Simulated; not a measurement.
# CuPt (R-3m) in the unnamed code: a series of runs

The runs below take CuPt through single point, equation of state, with HSE06.

Everything below comes from runs of the unnamed code. Logs are shortened: lines on timing, memory, paths and dates and some standing lists are left out, and cuts for length are marked.

### 1 The structure

The structure is trigonal, space group R-3m (No. 166). The conventional cell has a = 2.725 Å, b = 2.725 Å, c = 12.733 Å, α = 90.00°, β = 90.00°, γ = 120.00°. Pt (site symmetry -3m) has 6 Cu at 2.64 Å and 6 Pt at 2.72 Å as nearest neighbours. Cu (site symmetry -3m) is surrounded by 6 Pt at 2.64 Å and 6 Cu at 2.72 Å.

The cell comes from a database or a generator and needn't be the stable form of this composition.

### 2 Single point, HSE06, 12.82 Å³/atom (volume scaled by 0.94)

File input:

```
crystal:
  lattice:
    - [1.3344871883, 0.7704665374, 4.1578091473]
    - [-1.3344871883, 0.7704665374, 4.1578091473]
    - [0.0, -1.5409330749, 4.1578091473]
  atoms:
    - { symbol: Pt, position: [0.5, 0.5, 0.5] }
    - { symbol: Cu, position: [0.0, 0.0, 0.0] }
hamiltonian:
  xc: hse06
  pseudopotentials: { kind: paw }
kpoints:
  mp_grid: { grid: [8, 8, 8] }
scf:
  occupations: { method: fermi_dirac, width: 0.05 }
output:
  forces: true
  stress: true
  eigenvalues: true
```

Potentials or basis: unnamed-code PAW.

Output:

```text
[... 2 lines left out ...]
basis.fft_grid_basis auto: the FFT boxes are laid along the combinations [[1, 0, -1], [0, 1, -1], [0, 0, 1]] of the cell's own vectors, 2.669, 2.669 and 4.434 Å long. The dense box has 18×18×30 points. Along the cell's own vectors, as sized, it would have 30×30×30, 2.78 times as many. Of the 12 symmetry operations that the crystal satisfies within crystal.symmetry.tolerance (time reversal apart; of a slab, those that keep its plane) the dense box along the cell's own vectors carries 12, and the one as laid loses 8 of those. basis.fft_grid_basis: typed keeps the cell's own vectors: state it where this run's energies or levels are differenced outside the engine with another run's, or held beside a run that keeps those vectors.
GPUs: using 1 of 1 available (devices: 1).
Engine: dft, x86_64-unknown-linux-gnu
Pseudopotentials: kind: paw
Pseudopotential: Pt, paw, valence charge 18, recommended cutoff 420 eV (normal), Pt.paw
Pseudopotential: Cu, paw, valence charge 19, recommended cutoff 420 eV (normal), Cu.paw
Functional definition: HSE06
  parameter a = 0.25
  parameter omega = 0.11/bohr
  exchange = pbe_x - a*pbe_x_sr(omega) + a*exact_x_sr(omega)
  correlation = pbe_c
device memory: the entry about to start is reckoned to put 0.9 GiB on a device that reports 36.1 GiB free (of which the cap on the GPU budget leaves the run 18.0 GiB)
GPU FFT provider: cuFFT
GPU libraries: cuBLAS 13.8.2, cuFFT 12.4.0, cuSOLVER 12.3.4
Crystal: 2 atoms, lattice volume = 25.650 Å³
Basis set: ecut = 420 eV, 523 PW (Γ), FFT grids on a1−a3, a2−a3, a3, exchange–correlation on 36×36×60 points (8 copies of the dense FFT grid, shifted against one another)
Bands: 23, of which v1, the nominal top of the filled ones, is band 19 counted from 1 (18 counted from 0)
Symmetry: 12 space group operations
Space group: R-3m (ITA 166), of the structure as read, at distance tolerance 2.9e-5 Å
k-points: 65 of 512
Non-local potential: Pt, projectors of the file, l = 0: 3, l = 1: 2, l = 2: 2, l = 3: 1
Non-local potential: Cu, projectors of the file, l = 0: 3, l = 1: 2, l = 2: 3, l = 3: 1
PAW form: soft (Blöchl's): semilocal exchange-correlation on the pseudo side does not see the compensation charge
PAW frozen core: Pt, regenerated for the run's functional, and the local potential with it (the file was generated under x = pbe(κ = 0.804, μ = 0.2195149727645171), c = pbe(β = 0.06672455060314922))
PAW frozen core: Cu, regenerated for the run's functional, and the local potential with it (the file was generated under x = pbe(κ = 0.804, μ = 0.2195149727645171), c = pbe(β = 0.06672455060314922))
PAW one-centre angular grid: Pt, 590 points (default); XC on 64 Gauss nodes
PAW one-centre angular grid: Cu, 590 points (default); XC on 64 Gauss nodes
Initial density: superposition of atomic densities (neutral atoms: chi_scale 0, normalization atom), corrected by the library's trained network
Initial wavefunctions: pseudopotential atomic-orbital guess
GPU buffer pool allocated for 9720 grid points (all kernels)
GPU transforms: local potential and band sums: pruned to the plane-wave sphere, on 18×18×30
Functional: x = pbe(κ = 0.804, μ = 0.2195149727645171), c = pbe(β = 0.06672455060314922), warm-up for x = pbe(κ = 0.804, μ = 0.2195149727645171) + 0.25 (exact − pbe) at short range (hse, ω = 0.20786987370883472 Å⁻¹), c = pbe(β = 0.06672455060314922); HSE06 as pw.x's `hse` composes it (authors' and Libxc's form: `xc: wpbeh`)
SCF iter   1: F=—  HF=-19148.346758 eV  |F-HF|=—  |Δ(HF+E_count)|=         —  Δρ=7.99e-3  dr2=1.89e-2  ethr=1.77e-3  ⟨swp⟩=7.7  Hψ=6330  notcnv=0
preconditioner: auto → Kerker (q_TF=auto, 2.900 Å⁻¹)  [metal: Δε(μ)=0.010 eV  Ē_g=11.341 eV  σ=0.050 eV  W_gap=0.05  n_scr=14 (ndim 8)  ℏωp=33.6 eV  f_vac=0.000  D(μ)=1.80/eV (n_scr^D=22)]
SCF iter   2: F=—  HF=-19148.344839 eV  |F-HF|=—  |Δ(HF+E_count)|=   1.92e-3  Δρ=3.94e-3  dr2=5.86e-3  ethr=5.11e-5  ⟨swp⟩=3.8  Hψ=3141  notcnv=0  defer=51
SCF iter   3: F=—  HF=-19148.343887 eV  |F-HF|=—  |Δ(HF+E_count)|=   9.52e-4  Δρ=1.16e-3  dr2=6.34e-4  ethr=1.58e-5  ⟨swp⟩=3.0  Hψ=2935  notcnv=0  defer=6
SCF iter   4: F=—  HF=-19148.343814 eV  |F-HF|=—  |Δ(HF+E_count)|=   7.27e-5  Δρ=7.46e-4  dr2=1.19e-4  ethr=1.71e-6  ⟨swp⟩=3.0  Hψ=2942  notcnv=0  defer=1
SCF iter   5: F=—  HF=-19148.343777 eV  |F-HF|=—  |Δ(HF+E_count)|=   3.67e-5  Δρ=1.84e-4  dr2=1.31e-5  ethr=3.22e-7  ⟨swp⟩=3.0  Hψ=3261  notcnv=0  defer=1
iter 6 solved again at ethr=1.40e-9 eV; its pass at ethr=3.55e-8 eV (dr2=5.19e-7 eV) is discarded
SCF iter   6: F=—  HF=-19148.343776 eV  |F-HF|=—  |Δ(HF+E_count)|=   1.65e-6  Δρ=4.46e-5  dr2=5.17e-7  ethr=1.40e-9  ⟨swp⟩=2.3  Hψ=6026  notcnv=0
SCF iter   7: F=—  HF=-19148.343776 eV  |F-HF|=—  |Δ(HF+E_count)|=   8.22e-8  Δρ=1.92e-5  dr2=7.36e-8  ethr=1.40e-9  ⟨swp⟩=3.0  Hψ=3458  notcnv=0
SCF iter   8: F=—  HF=-19148.343776 eV  |F-HF|=—  |Δ(HF+E_count)|=   7.00e-9  Δρ=3.10e-6  dr2=1.22e-9  ethr=1.99e-10  ⟨swp⟩=3.0  Hψ=2858  notcnv=0
SCF iter   9: F=-19148.343776 eV  HF=-19148.343776 eV  |F-HF|=2.91e-11  |Δ(HF+E_count)|=  4.44e-10  Δρ=9.81e-7  dr2=1.47e-10  ethr=3.30e-12  ⟨swp⟩=3.1  Hψ=3108  notcnv=0
SCF 1 converged in 9 iterations: F = -19148.343776 eV  dr2 = 1.47e-10
device memory: the entry about to start is reckoned to put 1.5 GiB on a device that reports 35.2 GiB free (of which the cap on the GPU budget leaves the run 18.0 GiB)
GPU FFT provider: cuFFT
GPU libraries: cuBLAS 13.8.2, cuFFT 12.4.0, cuSOLVER 12.3.4
[... 2 lines left out ...]
GPU buffer pool allocated for 9720 grid points (all kernels)
GPU transforms: local potential and band sums: pruned to the plane-wave sphere, on 18×18×30
Functional: x = pbe(κ = 0.804, μ = 0.2195149727645171) + 0.25 (exact − pbe) at short range (hse, ω = 0.20786987370883472 Å⁻¹), c = pbe(β = 0.06672455060314922); HSE06 as pw.x's `hse` composes it (authors' and Libxc's form: `xc: wpbeh`)
Exchange kernel: α = 0.2500, screened, ω = 0.2079 Å⁻¹, Wigner–Seitz truncation, v(0) = 1046.2086 eV·Å³, q-mesh 8×8×8, nearest image of the exchange supercell L = 21.35 Å, pair-density grid 16×16×30, without the augmentation charges, whose exchange is taken in its separable form by FFT convolution over the k-point mesh (the finest that the files' search goes to), smooth part of the exact exchange by density-matrix convolution in up to 4.84 GiB of GPU memory as planned if the GPU has room (build and FFT work areas not counted)
Frozen-core exchange: fock
[... 11 lines left out ...]
SCF 2 stopped early in 9 iterations: F = -19149.653837 eV  dr2 = 2.35e-6
hybrid outer 1: dexx = +2.097e-2 eV, tail = 1.21e-4 eV
GPU FFT provider: cuFFT
GPU libraries: cuBLAS 13.8.2, cuFFT 12.4.0, cuSOLVER 12.3.4
GPU buffer pool allocated for 9720 grid points (all kernels)
GPU transforms: local potential and band sums: pruned to the plane-wave sphere, on 18×18×30
Exchange kernel: α = 0.2500, screened, ω = 0.2079 Å⁻¹, Wigner–Seitz truncation, v(0) = 1046.2086 eV·Å³, q-mesh 8×8×8, nearest image of the exchange supercell L = 21.35 Å, pair-density grid 16×16×30, without the augmentation charges, whose exchange is taken in its separable form by FFT convolution over the k-point mesh (the finest that the files' search goes to), smooth part of the exact exchange by density-matrix convolution in up to 4.84 GiB of GPU memory as planned if the GPU has room (build and FFT work areas not counted)
Frozen-core exchange: fock
[... 5 lines left out ...]
SCF 3 converged in 4 iterations: F = -19149.654221 eV  dr2 = 9.55e-9
  Residual-converged pass: ⟨swp⟩=3.0  Hψ=3123  notcnv=0  max |occ|·‖R‖ = 2.4e-6 eV (tolerance 2.4e-6 eV)  dr2=9.54e-9  dr2_onsite=1.85e-9  max |Δocc| = 2.1e-12
hybrid outer 2: dexx = +1.251e-6 eV, tail = 1.03e-7 eV, Δε = 1.00e-2 eV (about 4.19e-4 eV left of the loop's levels)
GPU FFT provider: cuFFT
GPU libraries: cuBLAS 13.8.2, cuFFT 12.4.0, cuSOLVER 12.3.4
GPU buffer pool allocated for 9720 grid points (all kernels)
GPU transforms: local potential and band sums: pruned to the plane-wave sphere, on 18×18×30
Exchange kernel: α = 0.2500, screened, ω = 0.2079 Å⁻¹, Wigner–Seitz truncation, v(0) = 1046.2086 eV·Å³, q-mesh 8×8×8, nearest image of the exchange supercell L = 21.35 Å, pair-density grid 16×16×30, without the augmentation charges, whose exchange is taken in its separable form by FFT convolution over the k-point mesh (the finest that the files' search goes to), smooth part of the exact exchange by density-matrix convolution in up to 4.84 GiB of GPU memory as planned if the GPU has room (build and FFT work areas not counted)
Frozen-core exchange: fock
[... 2 lines left out ...]
SCF 4 converged in 2 iterations: F = -19149.654221 eV  dr2 = 1.97e-9
  Residual-converged pass: ⟨swp⟩=3.0  Hψ=3118  notcnv=0  max |occ|·‖R‖ = 2.4e-6 eV (tolerance 2.4e-6 eV)  dr2=1.96e-9  dr2_onsite=3.05e-10  max |Δocc| = 1.0e-12
hybrid outer 3: dexx = +2.556e-9 eV, tail = 4.58e-9 eV, Δε = 2.50e-4 eV (about 7.72e-5 eV left of the loop's levels), ΔF = 3.03e-28 eV/Å (tail inf)
hybrid SCF converged: 3 outer / 15 inner (+9 warm-up), last move |dexx| = 2.56e-9 eV, tail = 4.58e-9 eV
Stability not checked: this state was not tested for a lower state beside it, because the functional holds exact exchange (a hybrid, or Hartree-Fock), whose exchange loop this test does not read (fock_operator; see scf.lower_state_search)
Free energy (F): -19149.654221 eV
Frozen-core exchange: fock
Harris-Foulkes:  -19149.654221 eV  (|F-HF|=7.97e-10)
Internal energy: -19149.642128 eV  (E = F + TS)
E sigma→0 (E₀):  -19149.648174 eV
Entropy (-TS):   -0.012093 eV (-6.047 meV/atom)
Fermi energy:    20.991584 eV
--- Per-component energies (eV) ---
  E_band       = -523.924230
  E_kinetic    = 943.521533
  E_local      = -5491.581098  (includes V_loc(G=0)·N_el)
  E_nonlocal   = 605.453637
  E_hartree    = 2358.906393
  E_xc         = -281.035221
  E_vxc        = -332.355709  (∫ρ·V_xc dr)
  E_exx        = -173.197405  (= α·E_x^exact, valence–valence)
  E_paw        = -11028.245364  (= ΣΔE_a)
  E_vpaw       = -620.381979  (= ΣTr[D̂ρ^β])
  E_aug_tail   = 0.000453  (compensation charges beyond the density's cutoff)
  E_ewald      = -6081.211996
  E_core_change = -2.253059  (= ΣΔE_core)
  E_smearing   = -0.012093  (= −TS)
  E_closure    = 0.000000  (closes the sum)
  Σ components = -19149.654221   (vs F -19149.654221, Δ=0.00e0)
--- Forces (eV/Å), atoms counted from 1 ---
  atom   1  Pt     0.00000000     0.00000000    -0.00000000
  atom   2  Cu     0.00000000    -0.00000000    -0.00000000
  max |Σ_I F_I| component: 2.69e-28 eV/Å
--- Stress (GPa, compression-positive) ---
       16.439633       0.000000       0.000000
        0.000000      16.439633      -0.000000
       -0.000000      -0.000000      17.335840
  P = ⅓ Tr σ = 16.7384 GPa (167.384 kbar)
--- Band table (eV; the first three rows and the last of 65) ---
  k-point 0: bands = ["-96.7840", "-81.6697", "-52.6236", "-52.5612", "-52.5612", "-34.5024", "-34.3544", "-34.3544", "10.0410", "13.4853", "16.3231", "16.3231", "16.9430", "16.9430", "17.2134", "18.2316", "18.2316", "20.2847", "20.2847", "21.1596", "28.6767", "37.5930", "41.0699"]
  k-point 1: bands = ["-96.7831", "-81.6630", "-52.6227", "-52.5699", "-52.5636", "-34.4919", "-34.4522", "-34.3787", "10.7055", "13.9230", "16.0170", "16.7019", "16.7314", "17.0894", "17.3304", "18.0310", "18.3808", "18.4151", "20.0741", "23.5192", "28.8419", "38.0235", "39.3635"]
  k-point 2: bands = ["-96.7810", "-81.6466", "-52.6204", "-52.5908", "-52.5695", "-34.6861", "-34.4660", "-34.4374", "12.3382", "14.6230", "15.7679", "15.9900", "17.1703", "17.2848", "17.3340", "17.6103", "18.2381", "19.1638", "19.6205", "25.8370", "29.8550", "33.6278", "38.5228"]
  k-point 64: bands = ["-96.7839", "-81.6700", "-52.6216", "-52.5610", "-52.5610", "-34.5027", "-34.3546", "-34.3546", "11.4796", "13.8960", "16.4046", "16.7548", "16.7548", "17.0781", "17.2877", "17.2877", "17.9743", "17.9743", "19.4613", "19.4613", "35.2699", "38.1169", "39.2166"]
```

It took 45 s on 1 × NVIDIA H100 80GB HBM3 with 2 threads of AMD EPYC 7R13 (Zen 3), shared host; peak memory 3.2 GiB.

What came out:

| Item | Value |
| --- | --- |
| Free energy | -19149.6542 eV |
| Pressure | 16.7 GPa |
| Band gap on the k mesh | none (metal or under the smearing width) |

Caveat: the PAW data sets come from PBE, with cores solved anew for the run's functional, which leaves a small shift of forces and pressure; the thresholds are loose for stress.

### 3 Single point, HSE06, 13.10 Å³/atom (volume scaled by 0.96)

Changes to input since step 2:

```diff
@@ -2,5 +2,5 @@
   lattice:
-    - [1.3344871883, 0.7704665374, 4.1578091473]
-    - [-1.3344871883, 0.7704665374, 4.1578091473]
-    - [0.0, -1.5409330749, 4.1578091473]
+    - [1.3438852951, 0.7758925369, 4.1870904581]
+    - [-1.3438852951, 0.7758925369, 4.1870904581]
+    - [0.0, -1.5517850738, 4.1870904581]
   atoms:
@@ -19 +19,5 @@
   eigenvalues: true
+  write_density: true
+  write_potential: true
+  elf: true
+  volumetric_format: npy
```

Potentials or basis: unnamed-code PAW.

Run time: 42 s. Hardware: 1 × NVIDIA H100 80GB HBM3 with 2 threads of AMD EPYC 7R13 (Zen 3), shared host; peak memory 3.2 GiB.

The run converged. Its results:

```
Free energy            : -19149.7012 eV
Pressure               : 11.0 GPa
Band gap on the k mesh : none (metal or under the smearing width)
```

Caveat: the PAW data sets come from PBE, with cores solved anew for the run's functional, which leaves a small shift of forces and pressure; the thresholds are loose for stress.

### 4 Single point, HSE06, 13.37 Å³/atom (volume scaled by 0.98)

File input:

```
crystal:
  lattice:
    - [1.3531537624, 0.781243689, 4.2159678566]
    - [-1.3531537624, 0.781243689, 4.2159678566]
    - [0.0, -1.562487378, 4.2159678566]
  atoms:
    - { symbol: Pt, position: [0.5, 0.5, 0.5] }
    - { symbol: Cu, position: [0.0, 0.0, 0.0] }
hamiltonian:
  xc: hse06
  pseudopotentials: { kind: paw }
kpoints:
  mp_grid: { grid: [8, 8, 8] }
scf:
  occupations: { method: fermi_dirac, width: 0.05 }
output:
  forces: true
  stress: true
  eigenvalues: true
```

Wall time 53 s (1 × NVIDIA H100 80GB HBM3 with 2 threads of AMD EPYC 7R13 (Zen 3), shared host); peak memory 3.2 GiB.

It converged, with:

| Item | Value |
| --- | --- |
| Free energy | -19149.7298 eV |
| Pressure | 5.9 GPa |
| Band gap on the k mesh | none (metal or under the smearing width) |

Caveat: the PAW data sets come from PBE, with cores solved anew for the run's functional, which leaves a small shift of forces and pressure; the thresholds are loose for stress.

### 5 Single point, HSE06, 13.64 Å³/atom

Changes to input since step 4:

```diff
@@ -2,5 +2,5 @@
   lattice:
-    - [1.3531537624, 0.781243689, 4.2159678566]
-    - [-1.3531537624, 0.781243689, 4.2159678566]
-    - [0.0, -1.562487378, 4.2159678566]
+    - [1.3622969706, 0.7865225227, 4.24445499]
+    - [-1.3622969706, 0.7865225227, 4.24445499]
+    - [0.0, -1.5730450454, 4.24445499]
   atoms:
```

Run time: 54 s. Hardware: 1 × NVIDIA H100 80GB HBM3 with 2 threads of AMD EPYC 7R13 (Zen 3), shared host; peak memory 3.2 GiB.

The run converged. Its results:

```
Free energy            : -19149.7421 eV
Pressure               : 1.4 GPa
Band gap on the k mesh : none (metal or under the smearing width)
```

Caveat: the PAW data sets come from PBE, with cores solved anew for the run's functional, which leaves a small shift of forces and pressure; the thresholds are loose for stress.

### 6 Single point, HSE06, 13.92 Å³/atom (volume scaled by 1.02)

Changes to input since step 5:

```diff
@@ -2,5 +2,5 @@
   lattice:
-    - [1.3622969706, 0.7865225227, 4.24445499]
-    - [-1.3622969706, 0.7865225227, 4.24445499]
-    - [0.0, -1.5730450454, 4.24445499]
+    - [1.3713190678, 0.7917314329, 4.2725647826]
+    - [-1.3713190678, 0.7917314329, 4.2725647826]
+    - [0.0, -1.5834628659, 4.2725647826]
   atoms:
```

Potentials or basis: unnamed-code PAW.

Run time: 55 s. Hardware: 1 × NVIDIA H100 80GB HBM3 with 2 threads of AMD EPYC 7R13 (Zen 3), shared host; peak memory 3.3 GiB.

It converged, with:

* Free energy: -19149.7399 eV
* Pressure: -2.6 GPa
* Band gap on the k mesh: none (metal or under the smearing width)

Caveat: the PAW data sets come from PBE, with cores solved anew for the run's functional, which leaves a small shift of forces and pressure; the thresholds are loose for stress.

### 7 Single point, HSE06, 14.19 Å³/atom (volume scaled by 1.04)

Changes to input since step 6:

```diff
@@ -2,5 +2,5 @@
   lattice:
-    - [1.3713190678, 0.7917314329, 4.2725647826]
-    - [-1.3713190678, 0.7917314329, 4.2725647826]
-    - [0.0, -1.5834628659, 4.2725647826]
+    - [1.3802239866, 0.7968726902, 4.3003094872]
+    - [-1.3802239866, 0.7968726902, 4.3003094872]
+    - [0.0, -1.5937453804, 4.3003094872]
   atoms:
@@ -19 +19,5 @@
   eigenvalues: true
+  write_density: true
+  write_potential: true
+  elf: true
+  volumetric_format: npy
```

It took 49 s on 1 × NVIDIA H100 80GB HBM3 with 2 threads of AMD EPYC 7R13 (Zen 3), shared host; peak memory 3.4 GiB.

It converged, with:

| Item | Value |
| --- | --- |
| Free energy | -19149.7252 eV |
| Pressure | -6.0 GPa |
| Band gap on the k mesh | none (metal or under the smearing width) |

Caveat: the PAW data sets come from PBE, with cores solved anew for the run's functional, which leaves a small shift of forces and pressure; the thresholds are loose for stress.

### 8 Single point, HSE06, 14.46 Å³/atom (volume scaled by 1.06)

File input:

```
crystal:
  lattice:
    - [1.3890154592, 0.8019484493, 4.327700732]
    - [-1.3890154592, 0.8019484493, 4.327700732]
    - [0.0, -1.6038968985, 4.327700732]
  atoms:
    - { symbol: Pt, position: [0.5, 0.5, 0.5] }
    - { symbol: Cu, position: [0.0, 0.0, 0.0] }
hamiltonian:
  xc: hse06
  pseudopotentials: { kind: paw }
kpoints:
  mp_grid: { grid: [8, 8, 8] }
scf:
  occupations: { method: fermi_dirac, width: 0.05 }
output:
  forces: true
  stress: true
  eigenvalues: true
```

It took 56 s on 1 × NVIDIA H100 80GB HBM3 with 2 threads of AMD EPYC 7R13 (Zen 3), shared host; peak memory 3.5 GiB.

It converged, with:

| Item | Value |
| --- | --- |
| Free energy | -19149.6995 eV |
| Pressure | -9.0 GPa |
| Band gap on the k mesh | none (metal or under the smearing width) |

Caveat: the PAW data sets come from PBE, with cores solved anew for the run's functional, which leaves a small shift of forces and pressure; the thresholds are loose for stress.

### 9 Equation of state, HSE06

Potentials or basis: unnamed-code PAW.

This step only gathers the single runs of the series.

Results:

- Equilibrium volume: 13.74 Å³/atom
- Bulk modulus at fixed shape and positions: 202 GPa
- Pressure derivative of the bulk modulus: 5.5

Energy against volume, from the lowest point:
```csv
volume (Å³/atom),energy (meV/atom)
12.825,43.93
13.098,20.42
13.371,6.15
13.644,0.00
13.916,1.08
14.189,8.44
14.462,21.30
```

Caveat: the cell was scaled at fixed shape and fractional positions, which overstates the stiffness of a crystal with free parameters, most of all of layers and chains; the PAW data sets were made with another functional, which shifts forces and pressure a little.
